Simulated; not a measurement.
# BPO4: properties at the relaxed cell

The task here is to estimate one member of a computed series from the others.

Method: DFT LDA, scalar-relativistic, plane waves, PAW.

2 further runs of the same task are left out: 2 set aside as unsound or not needed.

## Starting point

The structure is tetragonal, space group I-4 (No. 82). Conventional cell: a = 4.313 Å, b = 4.313 Å, c = 6.622 Å, α = 90.00°, β = 90.00°, γ = 90.00°. Around B (site symmetry -4) lie 4 O at 1.45 Å. P (site symmetry -4) is surrounded by 4 O at 1.53 Å. O (site symmetry 1) has 1 B at 1.45 Å and 1 P at 1.53 Å in its first shell of neighbours.

Structure file:

```xyz
6
Lattice="-2.1564 2.1564 3.3110 2.1564 -2.1564 3.3110 2.1564 2.1564 -3.3110" Properties=species:S:1:pos:R:3 pbc="T T T"
B     0.0000    2.1564    1.6555
P     0.0000    0.0000    0.0000
O     0.6111    1.1200    0.8414
O    -1.0364    1.5453    2.4697
O     1.5453    1.0364    4.1524
O     3.1928    0.6111   -0.8414
```

This cell was relaxed beforehand with the same method: volume 10.26 Å³/atom, gap on the mesh 7.45 eV.

Set-up of the first run:

File input.yaml:

```yaml
crystal:
  lattice:
    - [-2.1563935531, 2.1563935531, 3.311039899]
    - [2.1563935531, -2.1563935531, 3.311039899]
    - [2.1563935531, 2.1563935531, -3.311039899]
  atoms:
    - { symbol: B, position: [0.75, 0.25, 0.5] }
    - { symbol: P, position: [0.0, 0.0, 0.0] }
    - { symbol: O, position: [0.3867552584, 0.2687601123, 0.4014036196] }
    - { symbol: O, position: [0.7312398877, 0.1326435073, 0.1179951461] }
    - { symbol: O, position: [0.8673564927, 0.9853516389, 0.5985963804] }
    - { symbol: O, position: [0.0146483611, 0.6132447416, 0.8820048539] }
basis:
  ecutwfc: 420
kpoints:
  mp_grid: { grid: [8, 8, 8] }
  band_path:
    path:
      - [[0.0, 0.0, 0.0], [0.0, 0.0, 0.5], [0.25, 0.25, 0.25], [0.0, 0.5, 0.0], [0.0, 0.0, 0.0], [0.5, 0.5, -0.5], [0.35603939, 0.64396061, -0.35603939]]
      - [[-0.35603939, 0.35603939, 0.35603939], [0.0, 0.0, 0.0]]
      - [[0.0, 0.0, 0.5], [-0.21207878, 0.21207878, 0.5]]
      - [[0.5, 0.5, -0.21207878], [0.5, 0.5, -0.5]]
    npoints: 14
hamiltonian:
  xc: lda
scf:
  occupations: { method: gaussian, width: 0.02 }
  n_extra_bands: 15
output:
  forces: true
  stress: true
  eigenvalues: true
  populations: true
  dos: { projected: true, de: 0.02, nscf_kmesh: { grid: [12, 12, 12] } }
  bader: true
  write_density: true
  write_potential: true
  elf: true
  volumetric_format: npy
```

Launch:

```console
$ dft run input.yaml --threads 2 --pin off --max-ram 5120MiB --backend cpu --events-out ev --progress --plain --runs-dir out
```

Among the steps run: Bands, states and charges; Seeking the band edges over the whole zone; Eigenvalues a small step from each edge; Point at V/V0 = 0.97; Point at V/V0 = 1.03; Volume × 0.94; Volume × 1.06.

One of the session's tables, all rows but one given; the rest of the session is left out.

It belongs to the step «Energy against volume». 

| volume (Å³/atom) | energy above the lowest point (meV/atom) | pressure (GPa) | gap on the mesh (eV) |
| --- | --- | --- | --- |
| 9.648 | 6.6 | 3.64 | 7.67 |
| 9.956 | 1.6 | 1.73 | 7.55 |
| 10.264 | 0.0 | -0.03 | 7.45 |
| 10.572 | ? | ? | ? |
| 10.880 | 5.8 | -2.90 | 7.22 |

Estimate the missing values for volume (Å³/atom) = 10.572.

Worked estimate for «energy above the lowest point (meV/atom)». A straight line through the neighbours (10.264, 0.0) and (10.880, 5.8) gives 0.0 + (5.8 − 0.0) × (10.572 − 10.264) / (10.880 − 10.264) = 2.9; a parabola fitted to 3 rows on both sides gives 1.4.

**Answer.** energy above the lowest point (meV/atom): 1.5; pressure (GPa): -1.56; gap on the mesh (eV): 7.33. In «energy above the lowest point (meV/atom)» the line misses by +1.4 and the parabola by -0.1.

Timing: 8 of the runs behind this (inputs of 6 atoms) took 8.4 to 67 s of wall time each (median 46 s), on 2 threads of Arm Neoverse V1. For example: LDA cell relaxation, 31 s; LDA fixed-volume relaxation (4 runs), 46 to 53 s each; LDA single point, 67 s. This isn't a like-for-like benchmark. The hosts were shared with other jobs. The program was a development build.
